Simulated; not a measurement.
## Response of LiAg to small distortions

```xyz
2
Lattice="3.1680 0.0000 0.0000 0.0000 3.1680 0.0000 0.0000 0.0000 3.1680" Properties=species:S:1:pos:R:3 pbc="T T T"
Li    0.0000    0.0000    0.0000
Ag    1.5840    1.5840    1.5840
```

Atom numbers follow the list: Li1, Ag2.

The cell is COD entry 9008815, as deposited and not checked against the literature; nothing was relaxed.

All numbers below come from an electronic-structure code, DFT, PBE, all-electron LAPW, scalar-relativistic.

Settings: a Γ-centred 13×13×13 k mesh, Fermi–Dirac smearing of 0.05 eV, basis error target 0.5 meV/atom, no spin polarisation.

The unchanged cell is at 0.39 GPa.

In a metal, stresses and small energies carry noise from the k mesh.

x, y and z are the Cartesian axes of the cell as listed; fractional coordinates follow a strain, and an engineering shear is twice the off-diagonal strain component.

Problem. With this change (z strained by -4 % at fixed volume), what becomes of the energy and stress?

Solution. Energy change +2 meV/atom; stress change (xx, yy, zz, yz, xz, xy) -0.23, -0.23, 0.70, 0.00, 0.00, 0.00 GPa, compression positive.

Problem. With this change (z strained by +3 % at fixed volume), what becomes of the energy and stress?

Solution. Energy change under 1 meV/atom; stress change (xx, yy, zz, yz, xz, xy) 0.25, 0.25, -0.36, 0.00, 0.00, 0.00 GPa, compression positive.

Problem. With this change (atom 2 (Ag) moved by (0.0000, 0.0000, 0.1200) Å), what becomes of the energy and stress and forces?

Solution. Energy change +9 meV/atom; stress change (xx, yy, zz, yz, xz, xy) 0.30, 0.30, 0.00, 0.00, 0.00, 0.00 GPa, compression positive; change of the force on Ag2 (0.000, 0.000, -0.283) eV/Å.

Problem. What force constant does this one finite step give for Ag2 along its displacement (all its periodic images move with it)?

Solution. k = −ΔF·u/|u|² = 2.36 eV/Å², so the force pulls the atom back.

Run times: 4 timed runs behind this (inputs of 2 atoms) took 12 to 16 s of wall time each, on one thread (processor not recorded). Launch command of the longest: `dft run input.yaml --threads 1 --pin off --max-ram 2048MiB --backend cpu --events-out ev --progress --plain --runs-dir out`. The program was a development build.
